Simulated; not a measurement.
Input of a run:

File input.yaml:

```yaml
crystal:
  lattice:
    - [4.9165578074, 0.0, 0.0]
    - [-2.4582789037, 4.2578639604, 0.0]
    - [0.0, 0.0, 5.4316252501]
  atoms:
    - { symbol: Si, position: [0.46879823, 0.0, 0.6666666667] }
    - { symbol: Si, position: [0.53120177, 0.53120177, 0.0] }
    - { symbol: Si, position: [0.0, 0.46879823, 0.3333333333] }
    - { symbol: O, position: [0.73143979, 0.14453836, 0.4521804] }
    - { symbol: O, position: [0.85546164, 0.58690143, 0.1188470667] }
    - { symbol: O, position: [0.41309857, 0.26856021, 0.7855137333] }
    - { symbol: O, position: [0.26856021, 0.41309857, 0.2144862667] }
    - { symbol: O, position: [0.58690143, 0.85546164, 0.8811529333] }
    - { symbol: O, position: [0.14453836, 0.73143979, 0.5478196] }
hamiltonian:
  xc: lda
  pseudopotentials: { kind: paw }
kpoints:
  mp_grid: { grid: [6, 6, 5] }
scf:
  occupations: { method: fermi_dirac, width: 0.05 }
output:
  forces: true
  stress: true
  eigenvalues: true
relax:
  f_tol: 0.01
  max_steps: 40
  cell: { stress_tol: 0.05 }
```

Potentials or basis: built-in PAW.

Run with:

```sh
$ dft run input.yaml --threads 4 --pin off --max-ram 11264MiB --backend cpu --events-out ev --progress --plain --runs-dir out
```

Task: Estimate the relaxed volume.

Result: 12.24 Å³/atom.

Task: What does it give for the band gap on the k mesh?

Result: 5.82 eV, indirect (least direct gap 6.12 eV).

Task: Estimate the space group after relaxing (to 0.05 Å).

Result: P3_221 (No. 154).

Task: Predict the relaxed cell.

Result: a = 4.869 Å, b = 4.869 Å, c = 5.367 Å, α = 90.00°, β = 90.00°, γ = 120.00°.

Step by step:
| step | energy change (eV) | largest force (eV/Å) | volume (Å³) |
| --- | --- | --- | --- |
| 1 | 0.0000 | 0.0574 | 113.71 |
| 2 | -0.0094 | 0.0305 | 113.03 |
| 3 | -0.0168 | 0.0431 | 112.15 |
| 4 | -0.0272 | 0.0167 | 110.84 |
| 5 | -0.0280 | 0.0020 | 110.70 |
| 6 | -0.0143 | 0.0020 | 110.70 |
| 7 | -0.0175 | 0.0008 | 110.17 |
| 8 | -0.0148 | 0.0008 | 110.17 |

Caveat: odd divisions of the mesh miss points on the zone boundary, where band edges often lie, so the gap on the mesh can be too wide; the plane-wave basis is chosen anew once the cell has moved, so the energies of steps on either side of that aren't comparable; the pressure holds a Pulay correction of +0.9 GPa for the finite cutoff; the PAW data sets come from PBE, with cores solved anew for the run's functional, which leaves a small shift of forces and pressure. Expect the measured gap to be larger: semilocal functionals such as LDA lack the derivative discontinuity.

The LDA cell relaxation behind this (9 atoms in its input) took 36 s on 4 threads of Arm Neoverse N1, with a peak memory of 0.42 GiB. The host was shared, so the time is rough. The program was a development build.
